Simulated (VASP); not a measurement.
Mn3ZnN:

```
Zn Mn N
1.0
     3.90200    0.00000    0.00000
     0.00000    3.90200    0.00000
     0.00000    0.00000    3.90200
Zn Mn N
1 3 1
Cartesian
  0.0000 0.0000 0.0000
  1.9510 1.9510 0.0000
  1.9510 0.0000 1.9510
  0.0000 1.9510 1.9510
  1.9510 1.9510 1.9510
```

* Program: VASP 6.6.1
* Task: single point
* Functional: PBE
* Potentials or basis: VASP PAW PBE potentials, release 64 (Zn, Mn_pv, N)
* Cutoff: 520 eV
* k mesh: 7 × 7 × 7
* Occupations: fermi-dirac, width 0.05 eV
* Spin: collinear spin, ferromagnetic start
* Starting moments: [0.0, 4.0, 4.0, 4.0, 0.0] μB

On this cell: pressure -3.9 GPa; largest force zero by symmetry; net moment 7.79 μB per cell; site moments Zn -0.10; Mn +2.64; N -0.10 μB; band gap on the k mesh none (metal or under the smearing width).

The same run follows on a disturbed copy (atoms moved at random, drawn with an rms of 0.05 Å):

```
Zn Mn N
1.0
     3.90200    0.00000    0.00000
     0.00000    3.90200    0.00000
     0.00000    0.00000    3.90200
Zn Mn N
1 3 1
Direct
  0.99681 0.00316 0.01310
  0.49174 0.50193 0.00227
  0.50519 0.99674 0.50450
  0.00700 0.50063 0.49353
  0.50057 0.50057 0.50368
```

Problem. What does the disturbed cell give?

Solution. The energy (extrapolated to zero smearing) moves by +5.4 meV/atom; pressure -3.8 GPa; largest force 0.644 eV/Å; net moment 7.76 μB per cell; site moments Zn -0.10; Mn +2.63, +2.64, +2.62; N -0.10 μB; band gap on the k mesh none (metal or under the smearing width).

Forces in eV/Å, atoms in the order of the input:
```
Zn   0.051 -0.044 -0.236
Mn   0.294 -0.066  0.002
Mn  -0.099  0.333 -0.039
Mn  -0.579 -0.027  0.281
N    0.333 -0.196 -0.007
```

Stress tensor (GPa, compression positive):
```
-3.90  0.02  0.06
 0.02 -3.73  0.04
 0.06  0.04 -3.68
```

Caveats: only a ferromagnetic start was run, and an antiferromagnetic order may lie lower in energy.

Of two timed runs behind this (PBE single point; inputs of 5 atoms), the shorter needed 67 s of wall time and the longer 9.6 min, on one MPI rank of Intel Xeon 6975P-C (Granite Rapids). Launch command: `mpirun -np 1 vasp_std > vasp.out`. The hosts were shared with other jobs.
